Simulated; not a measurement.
Input file:

```yaml
crystal:
  lattice:
    - [4.4205709361, -6.26404212, 0.0]
    - [4.4205709361, 6.26404212, 0.0]
    - [-0.0093093091, 0.0, 8.8463798629]
  atoms:
    - { symbol: In, position: [0.50970782, 0.49029218, 0.0] }
    - { symbol: In, position: [0.99074597, 0.00925403, 0.5] }
    - { symbol: In, position: [0.50015328, 0.49984672, 0.5] }
    - { symbol: In, position: [0.51138951, 0.01096323, 0.24206848] }
    - { symbol: In, position: [0.98903677, 0.48861049, 0.75793152] }
    - { symbol: Cu, position: [1.0167715443, 0.0171607243, 0.0] }
    - { symbol: Te, position: [0.89440856, 0.64222739, 0.01908221] }
    - { symbol: Te, position: [0.38544149, 0.11091893, 0.52400019] }
    - { symbol: Te, position: [0.35777261, 0.10559144, 0.98091779] }
    - { symbol: Te, position: [0.88908107, 0.61455851, 0.47599981] }
    - { symbol: Te, position: [0.85021726, 0.10318033, 0.7673996] }
    - { symbol: Te, position: [0.3409859, 0.61556633, 0.24787862] }
    - { symbol: Te, position: [0.89681967, 0.14978274, 0.2326004] }
    - { symbol: Te, position: [0.38443367, 0.6590141, 0.75212138] }
basis:
  ecutwfc: 420
kpoints:
  mp_grid: { grid: [6, 6, 4] }
hamiltonian:
  xc: pbe
scf:
  occupations: { method: gaussian, width: 0.05 }
output:
  forces: true
  stress: true
  eigenvalues: true
  populations: true
```

Run as
```bash
dft run input.yaml --threads 2 --pin off --max-ram 2662MiB --backend cpu --events-out ev --progress --plain --runs-dir out
```

The calculation used an electronic-structure code, DFT PBE, scalar-relativistic, plane waves, PAW.

From the run's log, abridged (final results; tables in files aren't shown):

```
SCF 1 converged in 8 iterations: F = -90458.365862 eV  dr2 = 3.48e-8
SCF converged after 8 iterations
Free energy (F): -90458.365862 eV
Harris-Foulkes:  -90458.365862 eV  (|F-HF|=2.01e-8)
Internal energy: -90458.365861 eV  (E = F + TS)
E sigma→0 (E₀):  -90458.365862 eV
Entropy (-TS):   -0.000001 eV ( 0.000 meV/atom)
Fermi energy:    7.185501 eV
--- Per-component energies (eV) ---
  E_band       = -3134.372370
  E_kinetic    = 2955.117554
  E_local      = -24988.012517  (includes V_loc(G=0)·N_el)
  E_nonlocal   = -247.167253
  E_hartree    = 12804.823782
  E_xc         = -2155.648788
  E_vxc        = -1438.633417  (∫ρ·V_xc dr)
  E_paw        = -59745.752409  (= ΣΔE_a)
  E_vpaw       = -5025.334969  (= ΣTr[D̂ρ^β])
  E_aug_tail   = -0.001008  (compensation charges beyond the density's cutoff)
  E_ewald      = -19081.725223
  E_smearing   = -0.000001  (= −TS)
--- Forces (eV/Å), atoms counted from 1 ---
  atom   1  In     0.06330359     0.00217360     0.00526857
  atom   2  In    -0.00523405    -0.00265339    -0.00869866
  atom   3  In     0.01005817    -0.00886253    -0.00321369
  atom   4  In     0.00465140    -0.01250463     0.05130768
  atom   5  In    -0.00634654     0.03076941     0.00009132
  atom   6  Cu    -0.55243008     0.20071183     0.00105143
  atom   7  Te     0.25182980     0.06246698     0.10579535
  atom   8  Te    -0.02639348    -0.11899614     0.14514000
  atom   9  Te     0.21380026    -0.33524429    -0.24237314
  atom  10  Te     0.02444815    -0.12344846    -0.14824518
  atom  11  Te    -0.13946703    -0.00053204     0.15522768
  atom  12  Te    -0.15856097     0.12280267    -0.02053682
  atom  13  Te     0.19000551     0.06487814    -0.06398158
  atom  14  Te     0.13034278     0.11843572     0.02316759
--- Stress (GPa, compression-positive) ---
        1.295717      -0.214133      -0.015671
       -0.214133       1.222161       0.041450
       -0.015671       0.041450       1.107384
  P = ⅓ Tr σ = 1.2084 GPa (12.084 kbar)
--- Band table (eV; the first three rows and the last of 76) ---
  k-point 0: bands = ["-104.5317", "-61.9763", "-61.8992", "-61.8971", "-29.7407", "-29.7383", "-29.7377", "-29.7352", "-29.7183", "-29.7146", "-29.7048", "-29.7010", "-29.6763", "-29.6718", "-29.6637", "-29.6598", "-29.6489", "-29.6461", "-29.6414", "-29.6404", "-29.6354", "-29.6264", "-29.6201", "-29.6063", "-29.4548", "-29.4502", "-29.3815", "-29.3770", "-29.3765", "-29.3725", "-29.3526", "-29.3467", "-29.3403", "-29.3231", "-29.2910", "-29.2718", "-29.2609", "-29.2447", "-29.2354", "-29.2303", "-29.2196", "-29.2071", "-29.2064", "-29.1776", "-7.9657", "-7.9611", "-7.9458", "-7.8585", "-7.8459", "-7.7689", "-7.7577", "-7.7473", "-7.7290", "-7.7191", "-7.7077", "-7.6889", "-7.6806", "-7.67 ...
  k-point 1: bands = ["-104.5317", "-61.9763", "-61.8992", "-61.8971", "-29.7407", "-29.7382", "-29.7377", "-29.7352", "-29.7183", "-29.7146", "-29.7048", "-29.7010", "-29.6763", "-29.6718", "-29.6637", "-29.6598", "-29.6489", "-29.6461", "-29.6414", "-29.6404", "-29.6354", "-29.6264", "-29.6201", "-29.6063", "-29.4548", "-29.4502", "-29.3815", "-29.3770", "-29.3765", "-29.3725", "-29.3526", "-29.3467", "-29.3403", "-29.3231", "-29.2910", "-29.2718", "-29.2609", "-29.2447", "-29.2354", "-29.2303", "-29.2196", "-29.2071", "-29.2064", "-29.1776", "-7.9650", "-7.9601", "-7.9457", "-7.8583", "-7.8458", "-7.7693", "-7.7582", "-7.7489", "-7.7287", "-7.7185", "-7.7091", "-7.6892", "-7.6800", "-7.67 ...
  k-point 2: bands = ["-104.5317", "-61.9763", "-61.8992", "-61.8971", "-29.7407", "-29.7382", "-29.7377", "-29.7353", "-29.7183", "-29.7146", "-29.7048", "-29.7010", "-29.6763", "-29.6718", "-29.6637", "-29.6598", "-29.6489", "-29.6461", "-29.6414", "-29.6404", "-29.6354", "-29.6264", "-29.6201", "-29.6063", "-29.4548", "-29.4502", "-29.3815", "-29.3770", "-29.3765", "-29.3725", "-29.3526", "-29.3467", "-29.3403", "-29.3231", "-29.2910", "-29.2718", "-29.2609", "-29.2447", "-29.2354", "-29.2303", "-29.2196", "-29.2071", "-29.2064", "-29.1776", "-7.9645", "-7.9588", "-7.9457", "-7.8582", "-7.8457", "-7.7698", "-7.7587", "-7.7503", "-7.7284", "-7.7177", "-7.7106", "-7.6894", "-7.6798", "-7.66 ...
  k-point 75: bands = ["-104.5317", "-61.9763", "-61.8992", "-61.8971", "-29.7407", "-29.7382", "-29.7377", "-29.7353", "-29.7183", "-29.7146", "-29.7048", "-29.7010", "-29.6763", "-29.6718", "-29.6637", "-29.6598", "-29.6489", "-29.6461", "-29.6414", "-29.6404", "-29.6354", "-29.6264", "-29.6201", "-29.6063", "-29.4548", "-29.4502", "-29.3815", "-29.3770", "-29.3765", "-29.3725", "-29.3526", "-29.3467", "-29.3403", "-29.3231", "-29.2910", "-29.2718", "-29.2609", "-29.2447", "-29.2354", "-29.2303", "-29.2196", "-29.2072", "-29.2064", "-29.1776", "-7.9643", "-7.9599", "-7.9437", "-7.8582", "-7.8457", "-7.7694", "-7.7618", "-7.7501", "-7.7310", "-7.7084", "-7.7058", "-7.6989", "-7.6933", "-7.6 ...
--- Löwdin populations: 14 sites ---
  site symbol q [e]
     0     In     12.9092
     1     In     12.9225
     2     In     12.9036
     3     In     12.9248
     4     In     12.9253
     5     Cu     18.5230
     6     Te     16.1398
     7     Te     15.9671
     8     Te     16.1137
     9     Te     15.9658
    10     Te     16.1238
    11     Te     15.9662
    12     Te     16.1245
    13     Te     15.9668
  spilling = 0.002471 (of n_electrons = 212.000000)
```

Self-consistency was reached.

The PBE single point behind this (14 atoms in its input) took 3.9 min of wall time on 2 threads (processor not recorded). The program was a development build.
